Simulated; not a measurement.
# AgI (P6_3mc) under strain

AgI (started from an entry of an open crystallographic database), relaxed with r2SCAN in a PAW code. Space group P6_3mc (No. 186), hexagonal; conventional cell a = 4.651 Å, c = 7.600 Å, 35.59 Å³ an atom. Around Ag lie 4 I at 2.85 Å; around I lie 4 Ag at 2.85 Å.

The axes x, y and z are those of this cell:
```
Ag I
1.0
     4.65074    0.00000    0.00000
    -2.32537    4.02766    0.00000
     0.00000    0.00000    7.59972
Ag I
2 2
Direct
  0.66667 0.33333 0.62752
  0.33333 0.66667 0.12752
  0.66667 0.33333 0.00248
  0.33333 0.66667 0.50248
```

Unstrained: PBE gives a direct gap of 1.367 eV at Γ. r2SCAN gives a direct gap of 1.861 eV at Γ. HSE06 gives a direct gap of 2.531 eV at Γ. Meshes: PBE 6×6×4, r2SCAN 6×6×4, HSE06 6×6×2. Strains are changes of length per length, and xy shears are angles. After each strain the atoms were relaxed again with r2SCAN in this cell and within any symmetry left, so distortions that break it or need a larger cell weren't tested; points keep the names that they have in the unstrained zone. The values are computed, spin-unpolarised, and not measurements.

Changes of the least gap in eV (an overlap counts as a negative gap):
```csv
strain,volume change (%),space group,PBE,r2SCAN,HSE06,"energy rise, r2SCAN (meV/atom)"
"xy shear, engineering strain (angle) -5.41 %",-0.1,P2_1,-0.038,-0.037,-0.043,1.5
uniaxial -2.7 % along z,-2.7,P6_3mc,+0.016,+0.019,+0.014,3.2
"epitaxial -4.13 % in the xy plane, free normal strain +4.96 %",-3.5,P6_3mc,-0.104,-0.111,-0.125,12.2
isotropic +2.76 % on every length,+8.5,P6_3mc,+0.004,+0.003,+0.013,19.8
```

Xy shear, engineering strain (angle) -5.41 %. HSE06: the gap goes from 2.531 to 2.488 eV (-0.043 eV); with r2SCAN the top three valence levels at Γ, grouped 2+1 from the top over 62 meV, become 1+1+1 over 87 meV. Stress change with r2SCAN, compression positive: xx -0.05, yy 0.00, zz -0.03, xy +0.25 GPa.

Uniaxial -2.7 % along z, other directions held. HSE06: the gap goes from 2.531 to 2.545 eV (+0.014 eV); with r2SCAN the top three valence levels at Γ, grouped 2+1 from the top over 62 meV, become 2+1 over 74 meV. Stress change with r2SCAN, compression positive: xx +0.71, yy +0.71, zz +1.12 GPa.

Epitaxial -4.13 % in the xy plane, free normal strain +4.96 %. HSE06: the gap goes from 2.531 to 2.406 eV (-0.125 eV); with r2SCAN the top three valence levels at Γ, grouped 2+1 from the top over 62 meV, become 2+1 over 206 meV. Stress change with r2SCAN, compression positive: xx +1.29, yy +1.29, zz -0.03 GPa.

Isotropic +2.76 % on every length. HSE06: the gap goes from 2.531 to 2.544 eV (+0.013 eV); with r2SCAN the top three valence levels at Γ, grouped 2+1 from the top over 62 meV, become 2+1 over 49 meV. Stress change with r2SCAN, compression positive: xx -1.90, yy -1.90, zz -1.92 GPa. For HSE06, dE_g/d ln V = 0.2 eV over this step.

No spin-orbit coupling is included; it can move band edges with weight on the heavy atoms by tenths of an eV.

The meshes of the hybrids are coarse, so their gaps aren't converged to the digits shown.

The splittings at Γ are without spin-orbit coupling, which is tenths of an eV in such compounds, regroups them and changes the shifts of the gap.

Wall times with 4 atoms in the input: PBE single point (5 runs), 5.7 to 14 s each; r2SCAN single point (5 runs), 8.5 to 23 s each; HSE06 single point (5 runs), 1.8 to 4.1 min each. They ran on 4 threads of Arm Neoverse V1. Launch command: `dft run input.yaml --threads 4 --pin off --max-ram 4608MiB --backend cpu --events-out ev --progress --plain --runs-dir out`. The times give a sense of scale, and aren't a controlled comparison. The hosts were shared with other jobs. The program was a development build.
